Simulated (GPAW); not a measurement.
Runs of GPAW 26.7.0 on AlP. It takes space group F-43m (No. 216, cubic). Conventional cell: a = 5.451 Å, b = 5.451 Å, c = 5.451 Å, α = 90.00°, β = 90.00°, γ = 90.00°. P (site symmetry -43m) is surrounded by 4 Al at 2.36 Å. Al (site symmetry -43m) is surrounded by 4 P at 2.36 Å. 

| task | level | potentials or basis | cell | k mesh | cutoff (eV) | smearing | maxiter | band path | band points | eigensolver | other keys | gap on the mesh (eV) | pressure (GPa) | V0 of scaled cells (Å³/atom) | B0 (GPa) |
| --- | --- | --- | --- | --- | --- | --- | --- | --- | --- | --- | --- | --- | --- | --- | --- |
| single point | PBE | GPAW PAW data sets (gpaw-data 1.2.1), pw | as given | 8 × 8 × 8 | 700 | fermi-dirac 0.05 eV | 50 | - | - | - | several, not listed | 1.57 | 3.0 | - | - |
| band structure | PBE | GPAW PAW data sets (gpaw-data 1.2.1), pw | as given | 8 × 8 × 8 | 600 | fermi-dirac 0.05 eV | 150 | GXWKGLUWLK,UX | 80 | - | - | 1.57 | 3.0 | - | - |
| single point | PBE | GPAW PAW data sets (gpaw-data 1.2.1), pw | as given | 8 × 8 × 8 | 1200 | fermi-dirac 0.05 eV | 75 | - | - | - | several, not listed | 1.57 | 3.0 | - | - |
| equation of state | PBE | GPAW PAW data sets (gpaw-data 1.2.1), pw | as given | 8 × 8 × 8 | 600 | fermi-dirac 0.05 eV | 150 | - | - | - | - | - | - | 20.94 | 83 |
| single point | PBE | GPAW PAW data sets (gpaw-data 1.2.1), pw | as given | 13 × 13 × 13 | 600 | fermi-dirac 0.05 eV | 50 | - | - | - | several, not listed | (a) | (b) | - | - |
| single point | PBE | GPAW PAW data sets (gpaw-data 1.2.1), pw | the cell as VASP's run set it | 8 × 8 × 8 | 600 | gaussian 0.02 eV | 150 | - | - | - | - | 1.57 | 3.0 | - | - |
| equation of state | OLYP+D3 | PAW data sets generated in the run's folder for this functional, pw | as given | 8 × 8 × 8 | 600 | fermi-dirac 0.05 eV | 150 | - | - | davidson | - | - | - | 19.92 | 91 |

Alike in all rows: no spin polarisation.

Task: Estimate the missing entries.

Result: (a) 1.61; (b) 2.9.

Caveats: an odd mesh through Γ misses points on the zone boundary, where band edges often lie (some runs).

Wall times with 2 atoms in the input: PBE single point (4 runs), 4.1 to 19 s each; PBE band structure, 21 s; PBE equation of state, 47 s; OLYP+D3 equation of state, 50 s. They ran on one thread of AMD EPYC 9R45 (Zen 5) or Intel Xeon Platinum 8488C (Sapphire Rapids). The times give a sense of scale, and aren't a controlled comparison. The hosts were shared with other jobs, which can slow a run.
